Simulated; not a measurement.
## RhPb: strain energy, fitted

RhPb, P6/mmm, a = 5.705 Å, c = 4.459 Å. The structure is a COD entry; whether it is the stable form wasn't checked. The program: r2SCAN, PAW, 500 eV, Γ-centred 6×6×8 mesh on 6 atoms, Gaussian smearing 0.10 eV; no spin polarisation. Series: shear of c along a, cell held, atoms relaxed; x is the strain in per cent (engineering shear). y is the free energy over the unstrained cell, V0 = 20.947 Å³/atom. Symmetry makes y even in x.

```tsv
x (%)	y (meV/atom)
0.0	0.00
2.0	1.26
4.0	5.07
6.0	11.46
8.0	20.42
12.0	?
```

Task: Fit y = c2 x² + c4 x⁴ to the other rows, turn c2 into a modulus, and predict the missing energy.

Result: Least squares on the rows shown. y = 0.31683 x² + 3.5366×10⁻⁵ x⁴. In eV per unit strain² c2 is 3.168; this is the shear stiffness (E = ½ C V0 γ²): 2 × 3.168 × 160.2 / (20.947) = 48 GPa. At x = 12.0 the fit asked for gives 46.36 meV/atom. The run gave 45.66 meV/atom, so the fit is 0.70 meV/atom too high, 1.5 % of the span of the series, against an rms of 0.007 meV/atom on the fitted rows. The row lies outside the fitted range. With a term in x⁶ added, a fit to the same known rows predicts 44.93 meV/atom, which misses by about as much or more on the other side: the known rows don't fix the higher terms.

Spin–orbit coupling is left out, which can shift energies with elements as heavy as these.

Wall-clock times with 6 atoms in the input, where recorded: r2SCAN single point, 13 s; r2SCAN relaxation (5 runs), 73 s to 3 min each. They ran on one thread of Intel Xeon 6975P-C (Granite Rapids). The times give a sense of scale, and aren't a controlled comparison. The hosts were shared, and the program was a development build.
